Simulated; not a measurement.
ZnO (P6_3mc), random displacements

All numbers below come from DFT PBE, scalar-relativistic, plane waves, PAW. Cutoff 350 eV, Γ-centred 6×6×4 k-points, Gaussian smearing of 0.05 eV. The mesh is coarse. The cutoff lies under the one recommended for these potentials. No spin polarisation. Energies are free energies at this smearing, counted from the undisturbed cell; pressure is positive in compression.

Reference structure (as given, not relaxed at this level):

```yaml
crystal:
  lattice:
    - [3.24940, 0.00000, 0.00000]
    - [-1.62470, 2.81406, 0.00000]
    - [0.00000, 0.00000, 5.20380]
  atoms:
    - { symbol: Zn, position: [0.33333, 0.66667, 0.00000] }
    - { symbol: Zn, position: [0.66667, 0.33333, 0.50000] }
    - { symbol: O, position: [0.33333, 0.66667, 0.38210] }
    - { symbol: O, position: [0.66667, 0.33333, 0.88210] }
```

The atoms are displaced (Å, in the unstrained cell):

| atom | ux | uy | uz |
| --- | --- | --- | --- |
| Zn1 | 0.355 | -0.286 | 0.064 |
| Zn2 | 0.441 | -0.061 | 0.011 |
| O3 | -0.302 | 0.407 | -0.005 |
| O4 | -0.494 | -0.059 | -0.071 |

Strain (Voigt, engineering shear): (-0.0392, -0.0217, 0.0141, 0.0961, 0.0231, -0.0844).

Question: What are the energy change, the stress and the forces?

Answer: ΔE = 2014.3 meV/atom; stress (xx, yy, zz, yz, xz, xy; compression positive) (72.97, 100.71, 60.94, 48.34, -54.48, -25.39) GPa; gap on the mesh 1.20 eV.
```csv
atom,Fx (eV/Å),Fy,Fz
Zn1,-20.04,20.57,20.57
Zn2,-1.89,-1.80,4.05
O3,1.88,1.20,-4.57
O4,20.05,-19.98,-20.05
```

Cost: 1 run of about 0.11 core-minutes, on Arm Neoverse V1 (shared hosts).